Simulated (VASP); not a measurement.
The system is GaPt.

```xyz
8
Lattice="4.9219 0.0000 0.0000 0.0000 4.9219 0.0000 0.0000 0.0000 4.9219" Properties=species:S:1:pos:R:3 pbc="T T T"
Ga    0.4576    0.4576    0.4576
Ga    2.0033    4.4642    2.9186
Ga    4.4642    2.9186    2.0033
Ga    2.9186    2.0033    4.4642
Pt    1.9660    1.9660    1.9660
Pt    0.4950    2.9559    4.4269
Pt    2.9559    4.4269    0.4950
Pt    4.4269    0.4950    2.9559
```

The cell is a database's computed one.

- Program: VASP 6.6.1
- Task: relaxation of cell and atoms
- Functional: LDA
- Potentials or basis: VASP PAW LDA potentials, release 64 (Ga_d, Pt)
- Cutoff: 600 eV
- k mesh: 8 × 8 × 8
- Occupations: methfessel-paxton, width 0.1 eV
- Spin: no spin polarisation

At the start: pressure -6.2 GPa; volume 14.90 Å³/atom.

**Question.** Where does the relaxation end?

**Answer.** Over 8 steps the energy falls by 9.3 meV/atom and the volume is 14.44 Å³/atom (-3.1 %); space group P2_13 (No. 198, to 0.05 Å).

Step by step:
```tsv
step	energy change (eV)	largest force (eV/Å)	pressure (GPa)	volume (Å³)
1	0.0000	0.0744	-6.25	119.23
2	0.1637	0.1208	13.25	109.48
3	-0.0740	0.0260	-0.12	115.60
4	-0.0741	0.0244	0.01	115.53
5	-0.0742	0.0205	0.00	115.53
6	-0.0744	0.0109	-0.04	115.54
7	-0.0743	0.0061	0.22	115.45
8	-0.0744	0.0096	0.06	115.51
```

Final structure:
```
CELL_PARAMETERS angstrom
4.87009 0.00000 0.00000
0.00000 4.87009 0.00000
0.00000 0.00000 4.87009
ATOMIC_POSITIONS crystal
Ga 0.09323 0.09323 0.09323
Ga 0.40677 0.90677 0.59323
Ga 0.90677 0.59323 0.40677
Ga 0.59323 0.40677 0.90677
Pt 0.39875 0.39875 0.39875
Pt 0.10125 0.60125 0.89875
Pt 0.60125 0.89875 0.10125
Pt 0.89875 0.10125 0.60125
```

The LDA cell relaxation behind this (8 atoms in its input) took 3.6 min on 4 MPI ranks of Intel Xeon 6975P-C (Granite Rapids). The command was `mpirun -np 4 vasp_std > vasp.out`. The host was shared with other jobs, which can slow a run.
